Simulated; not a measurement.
# Si2Mo (001): surface energy and levels, part 2 of 3

The task, for Si2Mo: cut the (001) surface, relax it and get its surface energy and levels.

DFT PBEsol, scalar-relativistic, plane waves, PAW. The steps go on from the part before.

### 5 Relaxing the (001) slab

input.yaml, as its differences from that of step 3:

```diff
@@ -25,3 +25,2 @@
   forces: true
-  stress: true
   eigenvalues: true
@@ -31,2 +30,6 @@
   volumetric_format: npy
+relax:
+  adjacent_minimum: "off"
+  f_tol: 0.02
+  max_steps: 60
 efield:
```

Started as:

```bash
$ dft run input.yaml --threads 1 --pin off --max-ram 2560MiB --backend cpu --events-out ev --progress --plain --runs-dir out
```

The log of the run:

```text
Warning: RAYON_NUM_THREADS=1 ignored (pool sized by the plan → 1); use --threads N
[... 7 set-up lines as earlier in the session ...]
Crystal: 9 atoms, lattice volume = 258.500 Å³
Basis set: ecut = 420 eV, 5077 PW (Γ), exchange–correlation on 48×48×360 points (8 copies of the dense FFT grid, shifted against one another)
Bands: 42, of which v1, the nominal top of the filled ones, is band 33 counted from 1 (32 counted from 0)
[... 1 set-up line as earlier in the session ...]
k-points: 21 of 121
[... 10 set-up lines as earlier in the session ...]
SCF iter   1: F=—  HF=-18423.400654 eV  |F-HF|=—  |Δ(HF+E_count)|=         —  Δρ=4.79e-3  dr2=1.31e-1  ethr=1.77e-3  p=-0.000 e·Å  D=-3.44e-14 V/Å  ΔV_dip=0.00 eV  dr2_dipole=7.51e-11  V_vac-E_F(+/−)=5.04/5.04 eV  ⟨swp⟩=10.6  Hψ=5344  notcnv=0
efield: sawtooth ramp at fractional position 0.9800 (placed from the atoms, in the widest stretch of the axis that holds none; the zero of the levels goes with the place), width 0.0400; the density the first Hamiltonian is built on has a dipole p = -0.000 e·Å; the dipole correction subtracts the counter field D = -3.44e-14 V/Å, which shifts the + side's vacuum level by +0.00 eV against the − side's; the planar-averaged density in the ramp window peaks in size at 3.9e-5 e/Å³
preconditioner: auto → LDOS  [metal: Δε(μ)=0.030 eV  Ē_g=6.587 eV  σ=0.100 eV  W_gap=0.16  n_scr=44 (ndim 8)  ℏωp=15.0 eV  f_vac=0.450  D(μ)=2.49/eV (n_scr^D=10)  β→1.0]
SCF iter   2: F=—  HF=-18423.399711 eV  |F-HF|=—  |Δ(HF+E_count)|=   9.43e-4  Δρ=2.78e-3  dr2=1.15e-1  ethr=1.98e-4  p=-0.000 e·Å  D=-3.14e-7 V/Å  ΔV_dip=0.00 eV  dr2_dipole=7.66e-11  V_vac-E_F(+/−)=4.57/4.57 eV  ⟨swp⟩=2.7  Hψ=1721  notcnv=0  defer=30
SCF iter   3: F=—  HF=-18423.390848 eV  |F-HF|=—  |Δ(HF+E_count)|=   8.86e-3  Δρ=8.62e-4  dr2=9.34e-3  ethr=1.74e-4  p=0.000 e·Å  D=5.55e-8 V/Å  ΔV_dip=-0.00 eV  dr2_dipole=5.34e-10  V_vac-E_F(+/−)=4.61/4.61 eV  ⟨swp⟩=2.1  Hψ=1155  notcnv=0  defer=30
SCF iter   4: F=—  HF=-18423.390155 eV  |F-HF|=—  |Δ(HF+E_count)|=   6.92e-4  Δρ=3.65e-4  dr2=8.93e-4  ethr=1.42e-5  p=-0.000 e·Å  D=-1.51e-8 V/Å  ΔV_dip=0.00 eV  dr2_dipole=2.49e-10  V_vac-E_F(+/−)=4.57/4.57 eV  ⟨swp⟩=2.5  Hψ=1380  notcnv=0  defer=11
SCF iter   5: F=—  HF=-18423.390022 eV  |F-HF|=—  |Δ(HF+E_count)|=   1.33e-4  Δρ=1.10e-4  dr2=6.91e-5  ethr=1.35e-6  p=0.000 e·Å  D=3.52e-8 V/Å  ΔV_dip=-0.00 eV  dr2_dipole=5.16e-10  V_vac-E_F(+/−)=4.55/4.55 eV  ⟨swp⟩=2.4  Hψ=1256  notcnv=0  defer=9
iter 6 did not close the SCF: its close was put off until two iterations running show no level that it waits for move by more than its bar (scf_convergence_deferred on its scf_iter line)
SCF iter   6: F=-18423.390031 eV  HF=-18423.390033 eV  |F-HF|=1.84e-6  |Δ(HF+E_count)|=   1.07e-5  Δρ=4.64e-5  dr2=9.31e-6  ethr=1.52e-8  p=0.000 e·Å  D=9.36e-8 V/Å  ΔV_dip=-0.00 eV  dr2_dipole=4.43e-12  V_vac-E_F(+/−)=4.55/4.55 eV  ⟨swp⟩=22.1  Hψ=10240  notcnv=0
SCF iter   7: F=-18423.390036 eV  HF=-18423.390035 eV  |F-HF|=3.91e-7  |Δ(HF+E_count)|=   2.29e-6  Δρ=1.54e-5  dr2=8.10e-7  ethr=1.41e-8  p=0.000 e·Å  D=1.18e-7 V/Å  ΔV_dip=-0.00 eV  dr2_dipole=7.53e-12  V_vac-E_F(+/−)=4.54/4.54 eV  ⟨swp⟩=13.3  Hψ=8498  notcnv=0
SCF 1 converged in 7 iterations: F = -18423.390036 eV  dr2 = 8.10e-7
relax step   1: F+E_penalty+E_count = -18423.39003562 eV  Δ(F+E_penalty+E_count) = +0.000e0 eV  max|allowed force component| = 6.113e-1 eV/Å  Δτ_max = 0.0000 Å  (7 SCF iters, dr2 threshold 1.00e-5 eV, accepted)
Initial density: handed on by an earlier stage of this run
Initial wavefunctions: those handed on with the density
iter 1 solved again at ethr=1.21e-4 eV; its pass at ethr=3.10e-3 eV (dr2=7.98e-2 eV) is discarded
SCF iter   1: F=—  HF=-18423.461482 eV  |F-HF|=—  |Δ(HF+E_count)|=         —  Δρ=3.22e-3  dr2=8.29e-2  ethr=1.21e-4  p=0.000 e·Å  D=1.18e-7 V/Å  ΔV_dip=-0.00 eV  dr2_dipole=3.25e-10  V_vac-E_F(+/−)=4.55/4.55 eV  ⟨swp⟩=2.0  Hψ=3272  notcnv=0  defer=50
efield: sawtooth ramp at fractional position 0.9800 (handed on by an earlier solve), width 0.0400; the density the first Hamiltonian is built on has a dipole p = 0.000 e·Å; the dipole correction subtracts the counter field D = 1.18e-7 V/Å, which shifts the + side's vacuum level by -0.00 eV against the − side's; the planar-averaged density in the ramp window peaks in size at 8.2e-7 e/Å³
preconditioner: auto → LDOS  [metal: Δε(μ)=0.052 eV  Ē_g=6.662 eV  σ=0.100 eV  W_gap=0.28  n_scr=44 (ndim 8)  ℏωp=15.0 eV  f_vac=0.460  D(μ)=1.88/eV (n_scr^D=8)  β→1.0]
SCF iter   2: F=—  HF=-18423.457282 eV  |F-HF|=—  |Δ(HF+E_count)|=   4.20e-3  Δρ=2.25e-3  dr2=5.78e-2  ethr=1.21e-4  p=0.000 e·Å  D=6.36e-7 V/Å  ΔV_dip=-0.00 eV  dr2_dipole=1.19e-9  V_vac-E_F(+/−)=4.44/4.44 eV  ⟨swp⟩=2.0  Hψ=1193  notcnv=0  defer=50
SCF iter   3: F=—  HF=-18423.452123 eV  |F-HF|=—  |Δ(HF+E_count)|=   5.16e-3  Δρ=8.69e-4  dr2=6.79e-3  ethr=8.76e-5  p=0.000 e·Å  D=2.07e-7 V/Å  ΔV_dip=-0.00 eV  dr2_dipole=4.08e-10  V_vac-E_F(+/−)=4.49/4.49 eV  ⟨swp⟩=2.0  Hψ=1138  notcnv=0  defer=50
SCF iter   4: F=—  HF=-18423.451401 eV  |F-HF|=—  |Δ(HF+E_count)|=   7.22e-4  Δρ=1.52e-4  dr2=3.72e-4  ethr=1.03e-5  p=0.000 e·Å  D=2.01e-7 V/Å  ΔV_dip=-0.00 eV  dr2_dipole=1.15e-10  V_vac-E_F(+/−)=4.49/4.49 eV  ⟨swp⟩=2.2  Hψ=1172  notcnv=0  defer=50
SCF iter   5: F=—  HF=-18423.451421 eV  |F-HF|=—  |Δ(HF+E_count)|=   2.00e-5  Δρ=6.51e-5  dr2=2.95e-5  ethr=5.63e-7  p=0.000 e·Å  D=1.76e-7 V/Å  ΔV_dip=-0.00 eV  dr2_dipole=5.81e-11  V_vac-E_F(+/−)=4.49/4.49 eV  ⟨swp⟩=2.0  Hψ=1183  notcnv=0  defer=50
SCF iter   6: F=-18423.451423 eV  HF=-18423.451424 eV  |F-HF|=3.42e-7  |Δ(HF+E_count)|=   2.57e-6  Δρ=1.93e-5  dr2=1.44e-6  ethr=3.54e-8  p=0.000 e·Å  D=6.82e-8 V/Å  ΔV_dip=-0.00 eV  dr2_dipole=3.33e-11  V_vac-E_F(+/−)=4.49/4.49 eV  ⟨swp⟩=25.2  Hψ=9931  notcnv=0
SCF 2 converged in 6 iterations: F = -18423.451423 eV  dr2 = 1.44e-6
  Residual-converged pass: ⟨swp⟩=1.0  Hψ=966  notcnv=0  max |occ|·‖R‖ = 7.1e-9 eV (tolerance 1.0e-8 eV)  dr2=1.44e-6  dr2_onsite=2.97e-8  max |Δocc| = 8.1e-11
relax step   2: F+E_penalty+E_count = -18423.45142327 eV  Δ(F+E_penalty+E_count) = -6.139e-2 eV  max|allowed force component| = 1.724e-1 eV/Å  Δτ_max = 0.0893 Å  (6 SCF iters, dr2 threshold 2.34e-5 eV, accepted)
SCF iter   1: F=—  HF=-18423.455770 eV  |F-HF|=—  |Δ(HF+E_count)|=         —  Δρ=1.02e-3  dr2=1.42e-2  ethr=5.57e-5  p=0.000 e·Å  D=6.82e-8 V/Å  ΔV_dip=-0.00 eV  dr2_dipole=3.96e-9  V_vac-E_F(+/−)=4.47/4.47 eV  ⟨swp⟩=2.5  Hψ=1787  notcnv=0  defer=53
efield: sawtooth ramp at fractional position 0.9800 (handed on by an earlier solve), width 0.0400; the density the first Hamiltonian is built on has a dipole p = 0.000 e·Å; the dipole correction subtracts the counter field D = 6.82e-8 V/Å, which shifts the + side's vacuum level by -0.00 eV against the − side's; the planar-averaged density in the ramp window peaks in size at 1.4e-6 e/Å³
preconditioner: auto → LDOS  [metal: Δε(μ)=0.055 eV  Ē_g=6.662 eV  σ=0.100 eV  W_gap=0.30  n_scr=44 (ndim 8)  ℏωp=15.0 eV  f_vac=0.460  D(μ)=1.87/eV (n_scr^D=8)  β→1.0]
SCF iter   2: F=—  HF=-18423.458504 eV  |F-HF|=—  |Δ(HF+E_count)|=   2.73e-3  Δρ=1.33e-3  dr2=6.79e-2  ethr=2.15e-5  p=-0.000 e·Å  D=-2.91e-7 V/Å  ΔV_dip=0.00 eV  dr2_dipole=3.91e-9  V_vac-E_F(+/−)=4.47/4.47 eV  ⟨swp⟩=3.2  Hψ=1661  notcnv=0  defer=52  recentre
SCF iter   3: F=—  HF=-18423.454517 eV  |F-HF|=—  |Δ(HF+E_count)|=   3.99e-3  Δρ=4.16e-4  dr2=2.26e-3  ethr=2.15e-5  p=-0.000 e·Å  D=-2.97e-7 V/Å  ΔV_dip=0.00 eV  dr2_dipole=5.92e-10  V_vac-E_F(+/−)=4.47/4.47 eV  ⟨swp⟩=2.0  Hψ=1211  notcnv=0  defer=52
SCF iter   4: F=—  HF=-18423.454338 eV  |F-HF|=—  |Δ(HF+E_count)|=   1.78e-4  Δρ=9.46e-5  dr2=5.61e-5  ethr=3.42e-6  p=-0.000 e·Å  D=-4.72e-8 V/Å  ΔV_dip=0.00 eV  dr2_dipole=1.33e-10  V_vac-E_F(+/−)=4.47/4.47 eV  ⟨swp⟩=2.2  Hψ=1162  notcnv=0  defer=52
SCF iter   5: F=—  HF=-18423.454357 eV  |F-HF|=—  |Δ(HF+E_count)|=   1.84e-5  Δρ=2.92e-5  dr2=5.03e-6  ethr=8.50e-8  p=-0.000 e·Å  D=-2.88e-7 V/Å  ΔV_dip=0.00 eV  dr2_dipole=8.70e-11  V_vac-E_F(+/−)=4.47/4.47 eV  ⟨swp⟩=2.9  Hψ=1518  notcnv=0  defer=52
iter 6 did not close the SCF: its close was put off until two iterations running show no level that it waits for move by more than its bar (scf_convergence_deferred on its scf_iter line)
SCF iter   6: F=-18423.454357 eV  HF=-18423.454357 eV  |F-HF|=1.89e-7  |Δ(HF+E_count)|=   3.05e-7  Δρ=8.69e-6  dr2=2.64e-7  ethr=2.82e-9  p=-0.000 e·Å  D=-2.52e-7 V/Å  ΔV_dip=0.00 eV  dr2_dipole=2.06e-11  V_vac-E_F(+/−)=4.47/4.47 eV  ⟨swp⟩=22.2  Hψ=9014  notcnv=0
iter 7 did not close the SCF: its close was put off until two iterations running show no level that it waits for move by more than its bar (scf_convergence_deferred on its scf_iter line)
SCF iter   7: F=-18423.454357 eV  HF=-18423.454357 eV  |F-HF|=9.50e-8  |Δ(HF+E_count)|=   2.27e-7  Δρ=3.51e-6  dr2=2.98e-8  ethr=4.00e-10  p=-0.000 e·Å  D=-3.75e-7 V/Å  ΔV_dip=0.00 eV  dr2_dipole=2.51e-11  V_vac-E_F(+/−)=4.47/4.47 eV  ⟨swp⟩=10.7  Hψ=7460  notcnv=0
SCF iter   8: F=-18423.454357 eV  HF=-18423.454357 eV  |F-HF|=3.25e-8  |Δ(HF+E_count)|=   1.00e-7  Δρ=1.46e-6  dr2=4.23e-8  ethr=4.52e-11  p=-0.000 e·Å  D=-2.20e-7 V/Å  ΔV_dip=0.00 eV  dr2_dipole=3.83e-10  V_vac-E_F(+/−)=4.47/4.47 eV  ⟨swp⟩=9.9  Hψ=6833  notcnv=0
SCF 3 converged in 8 iterations: F = -18423.454357 eV  dr2 = 4.23e-8
relax step   3: F+E_penalty+E_count = -18423.45435724 eV  Δ(F+E_penalty+E_count) = -2.934e-3 eV  max|allowed force component| = 7.983e-2 eV/Å  Δτ_max = 0.0152 Å  (8 SCF iters, dr2 threshold 1.86e-6 eV, accepted)
[... 13 lines left out ...]
relax step   4: F+E_penalty+E_count = -18423.45478426 eV  Δ(F+E_penalty+E_count) = -4.270e-4 eV  max|allowed force component| = 6.215e-3 eV/Å  Δτ_max = 0.0059 Å  (8 SCF iters, dr2 threshold 5.07e-7 eV, accepted)
iter 1 solved again at ethr=6.15e-12 eV; its pass at ethr=3.10e-3 eV (dr2=4.06e-9 eV) is discarded
SCF iter   1: F=—  HF=-18423.454813 eV  |F-HF|=—  |Δ(HF+E_count)|=         —  Δρ=1.05e-6  dr2=4.35e-9  ethr=6.15e-12  p=0.000 e·Å  D=5.68e-7 V/Å  ΔV_dip=-0.00 eV  dr2_dipole=9.09e-13  V_vac-E_F(+/−)=4.47/4.47 eV  ⟨swp⟩=2.1  Hψ=2670  notcnv=0
efield: sawtooth ramp at fractional position 0.9800 (handed on by an earlier solve), width 0.0400; the density the first Hamiltonian is built on has a dipole p = 0.000 e·Å; the dipole correction subtracts the counter field D = 5.68e-7 V/Å, which shifts the + side's vacuum level by -0.00 eV against the − side's; the planar-averaged density in the ramp window peaks in size at 1.2e-6 e/Å³
preconditioner: auto → LDOS  [metal: Δε(μ)=0.039 eV  Ē_g=6.665 eV  σ=0.100 eV  W_gap=0.22  n_scr=44 (ndim 8)  ℏωp=15.0 eV  f_vac=0.460  D(μ)=1.92/eV (n_scr^D=8)  β→1.0]
SCF iter   2: F=-18423.454784 eV  HF=-18423.454784 eV  |F-HF|=1.22e-8  |Δ(HF+E_count)|=   2.92e-5  Δρ=1.34e-6  dr2=1.50e-8  ethr=6.15e-12  p=0.000 e·Å  D=6.04e-7 V/Å  ΔV_dip=-0.00 eV  dr2_dipole=8.93e-12  V_vac-E_F(+/−)=4.47/4.47 eV  ⟨swp⟩=11.1  Hψ=6640  notcnv=0
SCF 5 converged in 2 iterations: F = -18423.454784 eV  dr2 = 1.50e-8
relax step   5: F+E_penalty+E_count = -18423.45478425 eV  Δ(F+E_penalty+E_count) = +9.484e-9 eV  max|allowed force component| = 6.145e-3 eV/Å  Δτ_max = 0.0000 Å  (2 SCF iters, accepted)
SCF converged after 2 iterations
Free energy (F): -18423.454784 eV
Harris-Foulkes:  -18423.454784 eV  (|F-HF|=1.22e-8)
Internal energy: -18423.445186 eV  (E = F + TS)
E sigma→0 (E₀):  -18423.449985 eV
Entropy (-TS):   -0.009598 eV (-1.066 meV/atom)
Fermi energy:    5.007481 eV
Dipole field:    D = 0.000004 V/Å  (p = 0.000006 e·Å, saw-weighted, corrected)
Work function:   Φ+ = 4.4710 eV   Φ− = 4.4711 eV
Levels:          The Fermi level and band energies are counted from a zero that moves with the ramp; work functions are not
--- Per-component energies (eV) ---
  E_band       = -844.837268
  E_kinetic    = 1589.972526
  E_local      = -53385.035739  (includes V_loc(G=0)·N_el)
  E_nonlocal   = 588.073248
  E_hartree    = 25896.875606
  E_xc         = -886.380284
  E_vxc        = -980.901719  (∫ρ·V_xc dr)
  E_paw        = -12425.099590  (= ΣΔE_a)
  E_vpaw       = -450.699922  (= ΣTr[D̂ρ^β])
  E_aug_tail   = 0.000105  (compensation charges beyond the density's cutoff)
  E_efield     = 0.000000  (sawtooth field / dipole correction)
  E_vefield    = 0.000000  (∫n·V_field dr)
  E_ewald      = 20197.331679
  E_core_change = 0.817262  (= ΣΔE_core)
  E_smearing   = -0.009598  (= −TS)
  E_closure    = -0.000000  (closes the sum)
  Σ components = -18423.454784   (vs F -18423.454784, Δ=0.00e0)
--- Forces (eV/Å), atoms counted from 1 ---
  atom   1  Si    -0.00000000     0.00000000    -0.00133022
  atom   2  Mo     0.00000000     0.00000000    -0.00025849
  atom   3  Si     0.00000000     0.00000000    -0.00028458
  atom   4  Si     0.00000000     0.00000000    -0.00614382
  atom   5  Mo    -0.00000000     0.00000000     0.00026230
  atom   6  Si    -0.00000000     0.00000000     0.00607260
  atom   7  Si    -0.00000000     0.00000000     0.00026273
  atom   8  Mo     0.00000000     0.00000000     0.00005861
  atom   9  Si     0.00000000     0.00000000     0.00136709
  max |Σ_I F_I| component: 6.22e-6 eV/Å
--- Band table (eV; the first three rows and the last of 21) ---
  k-point 0: bands = ["-55.4488", "-55.4488", "-55.4422", "-29.6453", "-29.6118", "-29.6089", "-29.5731", "-29.5731", "-29.5731", "-29.5731", "-29.5469", "-29.5469", "-8.1454", "-7.4250", "-5.5815", "-4.7833", "-2.8742", "-0.7879", "-0.2697", "1.5623", "1.6939", "1.9300", "2.6848", "2.6848", "2.7800", "3.0875", "3.3513", "3.3513", "4.3887", "4.3887", "5.4783", "5.4941", "5.6528", "5.6814", "5.6814", "6.1067", "6.3165", "6.9817", "6.9817", "8.2088", "8.2088", "8.2878"]
  k-point 1: bands = ["-55.4472", "-55.4472", "-55.4407", "-29.6424", "-29.6092", "-29.6065", "-29.5953", "-29.5952", "-29.5710", "-29.5709", "-29.5686", "-29.5449", "-8.0183", "-7.3070", "-5.4473", "-4.6830", "-2.7942", "-0.7757", "-0.1848", "1.4038", "1.5672", "1.9297", "2.1796", "2.7570", "2.8391", "3.0186", "3.2362", "3.3838", "4.1910", "4.4097", "4.8147", "4.9806", "5.1098", "5.5748", "6.0692", "6.4401", "6.4684", "6.8215", "7.5454", "7.7226", "8.3117", "8.7941"]
  k-point 2: bands = ["-55.4431", "-55.4430", "-55.4366", "-29.6546", "-29.6543", "-29.6343", "-29.6267", "-29.6018", "-29.5999", "-29.5652", "-29.5652", "-29.5393", "-7.6435", "-6.9606", "-5.0601", "-4.3913", "-2.5880", "-0.8778", "0.0247", "0.6433", "0.9526", "1.8284", "1.8774", "2.6681", "2.9480", "3.0126", "3.0378", "3.3847", "3.7653", "4.0606", "4.0792", "4.4728", "4.6386", "5.5450", "5.8874", "6.5208", "6.7465", "7.0371", "7.1818", "8.0869", "8.3873", "8.8282"]
  k-point 20: bands = ["-55.4111", "-55.4110", "-55.4050", "-29.7991", "-29.7990", "-29.7983", "-29.7983", "-29.7691", "-29.7684", "-29.5801", "-29.5502", "-29.5502", "-4.1746", "-4.1051", "-3.9500", "-1.9704", "-1.4411", "-1.4309", "-0.9443", "-0.3305", "0.0021", "0.6380", "1.1235", "1.3568", "1.4638", "1.5087", "1.5904", "2.6286", "2.7873", "3.2522", "3.5314", "3.5744", "3.9235", "5.2036", "6.3448", "7.0994", "7.3109", "7.3748", "7.5191", "8.0903", "8.8088", "8.8576"]
--- Relaxed structure (5 steps of the walk, 5 accepted, 0 SCFs on fresh bases) ---
  F+E_penalty+E_count = -18423.45478425 eV   max|allowed force component| = 6.145e-3 eV/Å
  atoms:
    - { symbol: Si, position: [-1.1714233432768994e-34, 0.0, 0.2993749720518824] }
    - { symbol: Mo, position: [0.5, 0.5, 0.34705255655560324] }
    - { symbol: Si, position: [-5.110974680822262e-35, 0.0, 0.3975143272127582] }
    - { symbol: Si, position: [0.5, 0.5, 0.44867858177589365] }
    - { symbol: Mo, position: [2.730395087114482e-35, 0.0, 0.4999995159061342] }
    - { symbol: Si, position: [0.5, 0.5, 0.5513212987175123] }
    - { symbol: Si, position: [7.057887876336715e-35, 0.0, 0.602485728888326] }
    - { symbol: Mo, position: [0.5, 0.5, 0.6529478983488446] }
    - { symbol: Si, position: [1.3378149824628585e-34, 0.0, 0.7006251205430449] }
```

Wall time 5.3 min (1 thread of Arm Neoverse N1, shared host); peak memory 0.54 GiB.

Relaxation path:

```
step  E - E(step 1) (eV/cell)  largest force component (eV/Å)
   1                   0.0000                          0.6113
   2                  -0.0614                          0.1724
   3                  -0.0643                          0.0798
   4                  -0.0647                          0.0062
   5                  -0.0647                          0.0061
```

Step 1 is the start.

This gives work function 4.47 eV.

Plane-averaged electrostatic potential energy of an electron across the slab, counted from the Fermi level:

z (Å), V (eV) and a bar:
```
     1.69       4.47 ##############################
     2.26       4.47 ##############################
     2.54       4.47 ##############################
     3.10       4.47 ##############################
     3.39       4.47 ##############################
     3.95       4.47 ##############################
     4.52       4.46 ##############################
     4.80       4.45 ##############################
     5.36       4.38 ##############################
     5.64       4.27 ##############################
     6.21       3.53 #############################
     6.77       0.30 ########################
     7.06      -3.96 ##################
     7.62     -11.03 ########
     7.90     -11.51 #######
     8.47     -14.66 ###
     8.75     -16.64 
     9.31     -12.27 ######
     9.88     -10.81 ########
    10.16     -11.00 ########
    10.73      -8.03 ############
    11.01      -9.21 ###########
    11.57     -10.88 ########
    12.14     -11.40 #######
    12.42     -14.73 ###
    12.98     -14.73 ###
    13.27     -11.40 #######
    13.83     -10.88 ########
    14.39      -9.21 ###########
    14.68      -8.03 ############
    15.24     -11.00 ########
    15.52     -10.81 ########
    16.09     -12.27 ######
    16.65     -16.64 
    16.93     -14.66 ###
    17.50     -11.51 #######
    17.78     -11.03 ########
    18.35      -3.96 ##################
    18.63       0.30 ########################
    19.19       3.53 #############################
    19.76       4.27 ##############################
    20.04       4.38 ##############################
    20.60       4.45 ##############################
    20.89       4.46 ##############################
    21.45       4.47 ##############################
    22.01       4.47 ##############################
    22.30       4.47 ##############################
    22.86       4.47 ##############################
    23.14       4.47 ##############################
    23.71       4.47 ##############################
```

Density in a lattice plane of the grid's cell (edges 3.19 and 25.40 Å, at 0.000 of the third edge), which holds Si and Mo.

Values in e/Å³, 12 rows by 6 columns:
```
0.00 0.00 0.00 0.00 0.00 0.00
0.00 0.00 0.00 0.00 0.00 0.00
0.15 0.11 0.06 0.03 0.06 0.11
0.39 0.39 0.30 0.24 0.30 0.39
0.30 0.37 0.25 0.16 0.25 0.37
6.32 4.47 0.49 0.23 0.49 4.47
0.30 0.37 0.25 0.16 0.25 0.37
0.39 0.39 0.30 0.24 0.30 0.39
0.15 0.11 0.06 0.03 0.06 0.11
0.00 0.00 0.00 0.00 0.00 0.00
0.00 0.00 0.00 0.00 0.00 0.00
0.00 0.00 0.00 0.00 0.00 0.00
```
Columns run along the first of these edges and rows up along the second, over one cell in 6 and 12 even steps from the bottom left corner. Atoms in the plane (fractional): Si at (1.00, 0.30), Si at (1.00, 0.40), Mo at (0.00, 0.50), Si at (0.00, 0.60), Si at (0.00, 0.70).

ELF in the same plane.

Ten even steps from '0' (0.00) to '9' (0.91):
```
000000
000000
000000
100000
994149
657475
654345
535253
443234
271317
443234
535253
654345
657475
994149
100000
000000
000000
000000
000000
```
Columns run along the first of these edges and rows up along the second, over one cell in 6 and 20 even steps from the bottom left corner. Atoms in the plane (fractional): Si at (1.00, 0.30), Si at (1.00, 0.40), Mo at (0.00, 0.50), Si at (0.00, 0.60), Si at (0.00, 0.70).

Both are smooth fields of the valence electrons: close to the nuclei they are not physical.

The highest ELF values outside the cores: 0.92 beside Si, off the lines to its neighbours, 1.1 Å from Si; 0.78 in the shell around Si, 0.8 Å from Si; 0.77 on the Si–Mo line, 0.9 Å from Si.

[end of part 2 of 3]
